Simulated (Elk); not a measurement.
# SbAs: equation of state with PBEsol

Crystal: SbAs.

```xyz
2
Lattice="2.0327 1.1736 3.7166 -2.0327 1.1736 3.7166 0.0000 -2.3472 3.7166" Properties=species:S:1:pos:R:3 pbc="T T T"
Sb    0.0000    0.0000    8.5954
As    0.0000    0.0000    2.5544
```

The cell is a database's computed one.

| Quantity | Value |
| --- | --- |
| Program | Elk 11.2.3 (patched build) |
| Task | equation of state |
| Functional | PBEsol |
| Potentials or basis | APW+lo converged |
| rgkmax | 10 |
| k mesh | 8 × 8 × 8 |
| Occupations | fermi-dirac, width 0.05 eV |
| Spin | no spin polarisation |
| Muffin-tin radii | As 2.32, Sb 2.51 bohr |
| gmaxvr | 20 |
| lmaxapw | 10 |
| lmaxo | 10 |
| nrmtscf | 1.5 |
| nxlo | 2 |
| lorbcnd | yes |
| nempty | 8 |
| epspot | 1e-06 |
| epsengy | 1e-05 |
| maxscl | 120 |
| tforce | yes |

```json
{"Equilibrium volume": "25.88 Å³/atom", "Bulk modulus at fixed shape and positions": "66 GPa", "Pressure derivative of the bulk modulus": "4.3"}
```

Energy against volume, from the lowest point:
```
volume (Å³/atom)  energy (meV/atom)
          25.003               6.28
          25.535               0.73
          26.067               0.00
          26.599               3.63
          27.131              11.16
          27.663              22.20
          28.194              36.35
```

All runs of the series together: 24 min on 4 threads of AMD EPYC 7R43 64-Core Processor (Zen 3) (shared host).

Caveat: the cell was scaled at fixed shape and fractional positions, which overstates the stiffness of a crystal with free parameters, most of all of layers and chains. Spin-orbit coupling is left out, which matters for the levels of Sb.
